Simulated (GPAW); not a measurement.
## CrB4: single point with PBE

CrB4:

```
Cr B
1.0
    -1.43585    2.37410    2.71537
     1.43585   -2.37410    2.71537
     1.43585    2.37410   -2.71537
Cr B
1 4
Direct
  0.00000 0.00000 0.00000
  0.53740 0.34410 0.19330
  0.46260 0.65590 0.80670
  0.84920 0.65590 0.19330
  0.15080 0.34410 0.80670
```

The cell isn't the ideal one: strain = -0.01.

```
Program             : GPAW 26.7.0
Task                : single point
Functional          : PBE
Potentials or basis : GPAW PAW data sets (gpaw-data 1.2.1)
Cutoff              : 800 eV
Basis               : pw
k mesh              : 8 × 8 × 8
Occupations         : fermi-dirac, width 0.05 eV
Spin                : collinear spin, ferromagnetic start
Starting moments    : [3.0, 0.0, 0.0, 0.0, 0.0] μB
Maxiter             : 150
```

- Pressure: 2.8 GPa
- Largest force: 0.463 eV/Å
- Band gap on the k mesh: none (metal or under the smearing width)
- Net moment: 0.00 μB per cell

Forces on the atoms (eV/Å):
```
Cr   0.000  0.000  0.000
B    0.000  0.215 -0.410
B    0.000 -0.215  0.410
B    0.000  0.215  0.410
B    0.000 -0.215 -0.410
```

Stress tensor (GPa, compression positive):
```
-4.31  0.00  0.00
 0.00  0.80  0.00
 0.00  0.00 11.81
```

Levels at points of the mesh, in eV from the Fermi level:
Spin up:
```tsv
k point	band 6	band 7	band 8	band 9	band 10	band 11	band 12	band 13
(0.00, 0.00, 0.00)	-4.47	-2.62	-2.33	-0.79	3.28	4.04	4.12	4.40
(0.50, 0.00, 0.00)	-3.04	-2.81	-1.95	-0.16	0.19	2.69	3.61	3.92
(0.50, 0.00, 0.50)	-4.50	-3.95	-3.56	-1.77	1.45	2.81	3.00	3.45
(0.50, 0.50, 0.00)	-4.51	-4.42	-1.64	-0.49	0.97	1.52	2.90	4.51
(0.50, 0.50, 0.50)	-2.21	-1.63	-0.70	0.04	0.09	0.67	3.00	3.13
```
Spin down:
```tsv
k point	band 7	band 8	band 9	band 10	band 11	band 12
(0.00, 0.00, 0.00)	-2.62	-2.33	-0.79	3.28	4.04	4.12
(0.50, 0.00, 0.00)	-2.81	-1.95	-0.16	0.19	2.69	3.61
(0.50, 0.00, 0.50)	-3.95	-3.56	-1.77	1.45	2.81	3.00
(0.50, 0.50, 0.00)	-4.42	-1.64	-0.49	0.97	1.52	2.90
(0.50, 0.50, 0.50)	-1.63	-0.70	0.04	0.09	0.67	3.00
```

It took 4.7 min on 1 thread of Arm Neoverse V1, on a shared host, peak memory 0.35 GiB.

Caveat: the density grid can change from cell to cell, which puts small steps into energies and stress; the starting moments collapsed, and a magnetic state may lie lower.
